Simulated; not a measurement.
## LiC2N3: a ladder of calculations

Cell of run 1: a Materials Project structure (computed, not necessarily an observed phase).

```cif
data_LiC2N3
_symmetry_space_group_name_H-M 'P2/c'
_symmetry_Int_Tables_number 13
_cell_length_a 5.3696
_cell_length_b 5.3165
_cell_length_c 11.9436
_cell_angle_alpha 90.000
_cell_angle_beta 101.345
_cell_angle_gamma 90.000
loop_
_atom_site_label
_atom_site_type_symbol
_atom_site_symmetry_multiplicity
_atom_site_Wyckoff_symbol
_atom_site_fract_x
_atom_site_fract_y
_atom_site_fract_z
Li1 Li 2 c 0.0000 0.5000 0.5000
Li3 Li 2 e 0.0000 0.4133 0.7500
C5 C 4 g 0.5443 0.2980 0.1097
C9 C 4 g 0.2410 0.0030 0.6168
N13 N 4 g 0.2511 0.6113 0.8758
N17 N 4 g 0.3108 0.2192 0.0894
N21 N 4 g 0.1570 0.1990 0.6374
```

One atom of each set is listed.

All runs are DFT with the program (plane waves and PAW, scalar-relativistic unless spin–orbit coupling is named, Γ-centred meshes, Fermi–Dirac smearing where given) in this cell.

Run 1: PBE, atoms as given; 420 eV, 5×5×3 k-points, smearing 0.02 eV.
Run 2: r2SCAN, atoms as given; 500 eV, 5×5×3 k-points, smearing 0.02 eV.
Run 3: PBE, gradients read without the response of the cores, atoms as given; 420 eV, 5×5×3 k-points, smearing 0.02 eV.

| run | C5 V_zz (η) | C9 V_zz (η) | N17 V_zz (η) |
| --- | --- | --- | --- |
| 1 | -2.48 (0.11) | -2.42 (0.09) | 7.87 (0.39) |
| 2 | -2.87 (0.10) | -2.81 (0.08) | 8.12 (0.40) |
| 3 | ? | ? | ? |

V_zz in 10²¹ V/m²; 3 of the 7 sets of like atoms are followed.

(1) Estimate the row of run 3.

## Answers

(1) C5: -2.31 (0.12); C9: -2.25 (0.09); N17: 8.21 (0.39). It lies nearest to run 1, from whose tensors on these sites it differs by 0.34 at most (largest principal value of the difference, on N17). Taken one at a time, the functional (r2SCAN with its higher cutoff) moves the tensors on these sites by up to 0.40 (largest principal value of the change, on C5), the response of the cores by 0.34 (N17).

In runs 1, 2, 3 the atoms aren't at the calculated equilibrium (largest force 0.42, 1.2, 0.42 eV/Å).

Time and hardware: 3 timed runs behind this (inputs of 24 atoms) took 33 to 64 s of wall time each, on one thread of Intel Xeon 6975P-C (Granite Rapids). Launch command: `dft run input.yaml --threads 1 --pin off --max-ram 2560MiB --backend cpu --events-out ev --progress --plain --runs-dir out`. The hosts were shared, and the program was a development build.
